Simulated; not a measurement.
# TaN: changes ranked by their effect on the pressure

```
CELL_PARAMETERS angstrom
2.93994 0.00000 0.00000
-1.46997 2.54606 0.00000
0.00000 0.00000 2.89018
ATOMIC_POSITIONS crystal
Ta 0.00000 0.00000 0.50000
N 0.66667 0.33333 0.00000
```

Atom numbers follow the list: Ta1, N2.

Structure from Materials Project entry mp-1459 (possibly hypothetical), not relaxed further.

Method: DFT, r2SCAN, all-electron LAPW, scalar-relativistic.

The runs use a Γ-centred 13×13×11 k mesh, Fermi–Dirac smearing of 0.05 eV, basis error target 1 meV/atom, no spin polarisation.

Spin–orbit coupling is off unless a change turns it on.

In this reference run the pressure is -1.5 GPa (positive in compression). Each change below is made alone, on the same k mesh, with fractional coordinates held unless an atom is moved; x, y and z are the Cartesian axes.

Problem. Order the changes by the shift of the pressure, most negative first.
A. functional pbe
B. volume scaled by 0.98
C. functional pbesol
D. functional lda
E. volume scaled by 1.02
F. no relativity

Solution. D (-11.3 GPa), E (-6.7 GPa), C (-4.6 GPa), A (+5.0 GPa), B (+7.4 GPa), F (+16.3 GPa).

Cost: 7 timed runs behind this (inputs of 2 atoms) took 55 s to 2 min of wall time each (median 64 s), on one thread of Arm Neoverse V1 (where recorded). Some hosts were shared, and the program was a development build.
